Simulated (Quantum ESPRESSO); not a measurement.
# TiAu: equation of state with PBEsol

TiAu:

```
Au Ti
1.0
     3.25400    0.00000    0.00000
     0.00000    3.25400    0.00000
     0.00000    0.00000    3.25400
Au Ti
1 1
Direct
  0.00000 0.00000 0.00000
  0.50000 0.50000 0.50000
```

Measurements of this composition are mostly on another form, of space group No. 51.

- Program: Quantum ESPRESSO 7.5
- Task: equation of state
- Functional: PBEsol
- Potentials or basis: GBRV 1.5 PBEsol
- Cutoff: 612 eV
- Density cutoff: 4898 eV
- k mesh: 8 × 8 × 8
- Occupations: fermi-dirac, width 0.05 eV
- Spin: no spin polarisation
- Mixing beta: 0.5
- Most SCF iterations: 120
- SCF threshold: 4e-10 Ry

```json
{"Equilibrium volume": "16.62 Å³/atom", "Bulk modulus": "160 GPa", "Pressure derivative of the bulk modulus": "4.8"}
```

Energy against volume, from the lowest point:
```csv
volume (Å³/atom),energy (meV/atom)
16.194,5.62
16.538,0.00
16.883,1.71
17.228,9.93
17.572,23.94
17.917,43.07
18.261,66.72
```

All runs of the series together: 2.8 min on 2 threads of Arm Neoverse N1 (shared host).

Spin-orbit coupling is left out, which matters for the levels of Au.
